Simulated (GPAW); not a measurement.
Runs of GPAW 26.7.0 on HfB2. The structure is hexagonal, space group P6/mmm (No. 191). The conventional cell has a = 3.140 Å, b = 3.140 Å, c = 3.480 Å, α = 90.00°, β = 90.00°, γ = 120.00°. Hf (site symmetry 6/mmm) is surrounded by 12 B at 2.51 Å. Around B (site symmetry -6m2) lie 3 B at 1.81 Å. 

| level | potentials or basis | cell | target pressure | gap on the mesh (eV) | pressure (GPa) | relaxed volume (Å³/atom) |
| --- | --- | --- | --- | --- | --- | --- |
| PBEsol | PAW data sets generated in the run's folder for this functional, pw | relaxed | - | none | 0.0 | 9.77 |
| LDA | the program's PAW data sets (release 1.2.1) made for this functional, pw | relaxed to 20 GPa | 20 GPa | none | 20.0 | - |
| PBEsol+D4 | PAW data sets generated in the run's folder for this functional, pw | relaxed | - | none | -0.1 | (a) |
| LDA | the program's PAW data sets (release 1.2.1) made for this functional, pw | relaxed | - | none | -0.1 | 9.54 |
| LDA | the program's PAW data sets (release 1.2.1) made for this functional, pw | relaxed to 10 GPa | 10 GPa | none | 9.8 | - |

Alike in all rows: task relaxation of cell and atoms; no spin polarisation; k mesh 7 × 7 × 6; cutoff (eV) 800; smearing fermi-dirac 0.05 eV.

Question: Estimate the missing entries.

Answer: (a) 9.65.

Caveats: the real-space grid changes only in steps as the cell moves; pairwise dispersion overbinds metals, which lowers pressure and volume (some runs).

A k mesh can miss the band edges, and the runs leave out spin-orbit coupling on Hf.

A gap of «none» marks a metal or a gap under the smearing width.

Wall time of the runs with 3 atoms in the input: LDA cell relaxation (3 runs), 39 to 62 s each on one thread of Intel Xeon 6975P-C (Granite Rapids); PBEsol cell relaxation, 79 s on one thread of Arm Neoverse V1; PBEsol+D4 cell relaxation, 3 min on one thread of Arm Neoverse V1. The times give a sense of scale, and aren't a controlled comparison. The hosts were shared with other jobs, which can slow a run.
